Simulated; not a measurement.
**Does relaxation matter for the field gradients of ZrO2?**

Start: a measured structure from the Crystallography Open Database (COD).

```
CELL_PARAMETERS angstrom
5.14730 0.00000 0.00000
0.00000 5.20878 0.00000
-0.85053 0.00000 5.24810
ATOMIC_POSITIONS crystal
Zr 0.27510 0.04020 0.20970
Zr 0.72490 0.54020 0.29030
Zr 0.72490 0.95980 0.79030
Zr 0.27510 0.45980 0.70970
O 0.06930 0.33200 0.34410
O 0.93070 0.83200 0.15590
O 0.93070 0.66800 0.65590
O 0.06930 0.16800 0.84410
O 0.45010 0.75570 0.47800
O 0.54990 0.25570 0.02200
O 0.54990 0.24430 0.52200
O 0.45010 0.74430 0.97800
```

Sites (sets of like atoms) are named by element and the number of their first atom in this list.

All values are calculated (DFT, PBE, plane waves and PAW (field gradients read without the response of the frozen cores, which leaves them typically 4 to 6 % off), scalar-relativistic, 420 eV cutoff, Γ-centred 5×5×4 k-points, Fermi–Dirac smearing 0.02 eV), not measured.

The largest force at the start is 0.24 eV/Å. Relaxing the ions at fixed cell moves them by 0.031 Å at most (atom 6, O) and 0.022 Å rms. End positions:

```
CELL_PARAMETERS angstrom
5.14730 0.00000 0.00000
0.00000 5.20878 0.00000
-0.85053 0.00000 5.24810
ATOMIC_POSITIONS crystal
Zr 0.27666 0.04221 0.20971
Zr 0.72334 0.54221 0.29029
Zr 0.72334 0.95779 0.79029
Zr 0.27666 0.45779 0.70971
O 0.07073 0.33671 0.34089
O 0.92927 0.83671 0.15911
O 0.92927 0.66329 0.65911
O 0.07073 0.16329 0.84089
O 0.44812 0.75778 0.47923
O 0.55188 0.25778 0.02077
O 0.55188 0.24222 0.52077
O 0.44812 0.74222 0.97923
```

| site | atom | moved (Å) | first shell before | first shell after | V_zz before (10²¹ V/m²) | η before |
| --- | --- | --- | --- | --- | --- | --- |
| Zr | 1 | 0.013 | 7 O at 2.05–2.27 Å | 7 O at 2.05–2.25 Å | 5.52 | 0.17 |
| O5 | 5 | 0.031 | 3 Zr at 2.05–2.16 Å | 3 Zr at 2.05–2.17 Å | 1.15 | 0.58 |
| O9 | 9 | 0.017 | 4 Zr at 2.15–2.27 Å | 4 Zr at 2.15–2.25 Å | 1.13 | 0.63 |

Task: How do the gradients change?

Result: 

| site | atom | V_zz after | η after | change of V_zz |
| --- | --- | --- | --- | --- |
| Zr | 1 | 5.47 | 0.12 | -0.05 |
| O5 | 5 | 1.10 | 0.81 | -0.05 |
| O9 | 9 | 1.12 | 0.79 | -0.01 |

The largest change of V_zz is on Zr, from 5.52 to 5.47. In per cent, |V_zz| changes by -1 on Zr, -4 to -1 on O (all sites that start above 0.5). Where |V_zz| stays above 0.1, η moves most on O5, from 0.58 to 0.81.

Without spin–orbit coupling (the program notes it for Zr) the gradients can shift by some per cent, and by up to a factor of two, as the program warns.
Before: At this cell the PBE pressure is 5 GPa, so with PBE the cell would grow if it were relaxed.
After: At this cell the principal stresses reach 5 GPa in size with PBE, which can matter for small gradients.

Of two timed runs behind this (inputs of 12 atoms), the shorter took 6.2 s of wall time and the longer 18 s, on one thread of AMD EPYC 9R45 (Zen 5). Launch command: `dft run input.yaml --threads 1 --pin off --max-ram 3072MiB --backend cpu --events-out ev --progress --plain --runs-dir out`. The hosts were shared with other jobs. The program was a development build.
